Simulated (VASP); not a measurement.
# SiS2: relaxation of cell and atoms with PBE

Crystal: SiS2.

```
Si S
1.0
    -2.71000    2.71000    4.35900
     2.71000   -2.71000    4.35900
     2.71000    2.71000   -4.35900
Si S
2 4
Direct
  0.00000 0.00000 0.00000
  0.75000 0.25000 0.50000
  0.37500 0.35220 0.47720
  0.64780 0.12500 0.02280
  0.87500 0.89780 0.52280
  0.10220 0.62500 0.97720
```

```yaml
Program: VASP 6.6.1
Task: relaxation of cell and atoms
Functional: PBE
Potentials_or_basis: VASP PAW PBE potentials, release 64 (Si, S)
Cutoff: 520 eV
k_mesh: 7 × 7 × 7
Occupations: gaussian, width 0.1 eV
Spin: no spin polarisation
Further_INCAR_settings: ALGO = Normal; EDIFF = 1e-06; IBRION = 2; EDIFFG = -0.01; NSW = 90; ISIF = 3
```

```json
{"Relaxed volume": "23.09 Å³/atom", "Relaxed cell": "a = 5.906 Å, b = 5.906 Å, c = 5.906 Å, α = 122.98°, β = 122.98°, γ = 84.91°", "Space group after relaxing (to 0.05 Å)": "I-42d (No. 122)", "Energy gained by relaxing": "12.6 meV/atom", "Ionic steps": "12", "Pressure after relaxing": "0.0 GPa", "Band gap on the k mesh": "3.34 eV, indirect (least direct gap 3.40 eV)"}
```

Forces on the atoms (eV/Å):
```
Si   0.000  0.000  0.000
Si   0.000  0.000  0.000
S   -0.003  0.000  0.000
S    0.000  0.003  0.000
S    0.003  0.000  0.000
S    0.000 -0.003  0.000
```

The path:
```
step  energy change (eV)  largest force (eV/Å)  pressure (GPa)  volume (Å³)
   1              0.0000                0.1933            3.15       128.05
   2             -0.0120                0.5416           -2.06       135.98
   3             -0.0419                0.2187            0.17       132.25
   4             -0.0501                0.1796            0.13       133.12
   5             -0.0641                0.0635            0.04       135.76
   6             -0.0654                0.0204            0.00       136.81
   7             -0.0681                0.0196            0.00       137.08
   8             -0.0736                0.0149           -0.02       137.87
   9             -0.0732                0.0083           -0.06       139.34
  10             -0.0753                0.0105           -0.03       138.58
  11             -0.0750                0.0386            0.24       138.25
  12             -0.0753                0.0027            0.01       138.53
```

Final structure:
```
CELL_PARAMETERS angstrom
-2.81910 2.81910 4.35779
2.81910 -2.81910 4.35779
2.81910 2.81910 -4.35779
ATOMIC_POSITIONS crystal
Si 0.00000 0.00000 0.00000
Si 0.75000 0.25000 0.50000
S 0.37500 0.33920 0.46420
S 0.66080 0.12500 0.03580
S 0.87500 0.91080 0.53580
S 0.08920 0.62500 0.96420
```

Levels at points of the mesh, in eV from the valence-band top:
| k point | band 14 | band 15 | band 16 | band 17 | band 18 | band 19 |
| --- | --- | --- | --- | --- | --- | --- |
| (0.00, 0.00, 0.00) | -0.46 | -0.46 | -0.11 | 3.34 | 4.09 | 4.49 |

It took 7.5 min on 1 thread of Intel(R) Xeon(R) 6975P-C (Granite Rapids), on a shared host, peak memory 0.37 GiB.

Caveat: an odd mesh through Γ misses points on the zone boundary, where band edges often lie. A hybrid or GW would open this gap; PBE tends to underestimate it.
